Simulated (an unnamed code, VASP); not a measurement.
## Two plane-wave programs on HfH2

File INCAR:

```
SYSTEM = HfH2
PREC     = Accurate       ! precision mode
ENCUT    = 520            ! plane-wave cutoff, eV
EDIFF    = 1E-6           ! SCF threshold, eV
ISMEAR   = 0              ! smearing method
SIGMA    = 0.1            ! smearing width, eV
LREAL    = .FALSE.        ! projectors in reciprocal space
LASPH    = .TRUE.         ! aspherical terms in the spheres
NELM     = 100            ! most SCF steps
ALGO     = Normal         ! electronic algorithm
ISIF     = 2              ! what is computed and relaxed
LWAVE    = .FALSE.        ! write WAVECAR
LCHARG   = .FALSE.        ! write CHGCAR
GGA      = PE             ! functional
NBANDS   = 13             ! bands
```

File KPOINTS:

```
Automatic mesh
0
G
  6 6 6
  0 0 0
```

Contents of POSCAR:

```
HfH2
1.0
   -1.7390000000      1.7390000000      2.1805000000
    1.7390000000     -1.7390000000      2.1805000000
    1.7390000000      1.7390000000     -2.1805000000
Hf H
1 2
Direct
    0.0000000000      0.0000000000      0.0000000000
    0.7500000000      0.2500000000      0.5000000000
    0.2500000000      0.7500000000      0.5000000000
```

Input for the unnamed code:

```yaml
crystal:
  lattice:
    - [-1.739, 1.739, 2.1805]
    - [1.739, -1.739, 2.1805]
    - [1.739, 1.739, -2.1805]
  atoms:
    - { symbol: Hf, position: [0.0, 0.0, 0.0] }
    - { symbol: H, position: [0.75, 0.25, 0.5] }
    - { symbol: H, position: [0.25, 0.75, 0.5] }
basis: {}
kpoints:
  mp_grid: { grid: [6, 6, 6] }
hamiltonian:
  xc: pbe
  pseudopotentials: { kind: paw, source: dft }
scf:
  occupations: { method: gaussian, width: 0.1 }
  max_iter: 86
output:
  forces: true
  stress: true
  eigenvalues: true
```

Alike in both runs: task single point; functional PBE; k mesh 6 × 6 × 6; occupations gaussian, width 0.1 eV; no spin polarisation.

|  | VASP | unnamed code |
| --- | --- | --- |
| version | VASP 6.6.1 | unnamed code |
| potentials or method | VASP PAW PBE potentials, release 64 (Hf_pv, H) | scalar-relativistic, plane waves, PAW (harder set) |
| plane-wave cutoff (eV) | 520 | 800 |
| valence electrons in the cell | 12 | 28 |

|  | VASP | unnamed code | unnamed code less VASP |
| --- | --- | --- | --- |
| gap on the k mesh at the Fermi level (eV) | none | none | - |
| pressure (GPa) | -1.2 | -0.4 | +0.81 |
| largest component of the traceless stress (GPa) | 1.18 | 1.25 | +0.073 |

A gap of «none» marks a metal or a gap that the smearing closes. The two sets of potentials don't hold the same shells in valence.

Caveats: the k mesh is coarse (spacing up to 0.43 Å⁻¹), so the values aren't converged. Spin-orbit coupling is left out, which matters for the levels of Hf.

Cost of the runs:

|  | unnamed code | VASP |
| --- | --- | --- |
| wall time | 5.3 s | not given |
| run on | 1 thread | 1 core |
| processor | not recorded | Intel Xeon Platinum 8488C (Sapphire Rapids) |
| launch command | `dft run input.yaml --threads 1 --pin off --max-ram 1331MiB --backend cpu --events-out ev --progress --plain --runs-dir out` | `mpirun -np 1 vasp_std > vasp.out` |

Each time is that of a single run on a host shared with other jobs, which can slow it. A time includes anything else that the run computed. The unnamed code was a development build.
